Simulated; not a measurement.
Cd2SeS: the effect of functional

Cd2SeS:

```xyz
4
Lattice="4.3819 0.0000 0.0000 -2.1910 3.7949 0.0000 0.0000 0.0000 7.1453" Properties=species:S:1:pos:R:3 pbc="T T T"
Cd    0.0000    2.5299    0.0689
Cd    0.0000    0.0000    3.5028
Se    0.0000    2.5299    4.4712
S     0.0000    0.0000    0.8745
```

The cell comes from a database or a generator and needn't be the stable form of this composition.

The cell isn't the ideal one: volume scaled by 1.06.

Alike in all runs:

* Program: an electronic-structure code
* Task: single point
* Potentials or basis: all-electron LAPW, scalar-relativistic
* Cutoff: 234 eV (chosen from the basis error)
* Basis error allowed: 0.002 eV/atom
* k mesh: 7 × 7 × 4
* Occupations: fermi-dirac, width 0.05 eV
* Spin: no spin polarisation

| functional | gap on the mesh (eV) | pressure (GPa) | largest force (eV/Å) |
| --- | --- | --- | --- |
| LDA | 0.29 | -6.7 | 0.06 |
| PBEsol | ? | ? | ? |
| r2SCAN | 1.01 | -4.2 | 0.03 |

What does the run with functional PBEsol give?

gap on the mesh 0.44 eV; pressure -5.1 GPa; largest force 0.04 eV/Å.

Wall-clock times with 4 atoms in the input: PBEsol single point, 31 s on 2 threads of Arm Neoverse V2; LDA single point, 36 s on 2 threads of Arm Neoverse V1; r2SCAN single point, 43 s on 2 threads of Arm Neoverse V1. The times give a sense of scale, and aren't a controlled comparison. The hosts were shared, and the program was a development build.
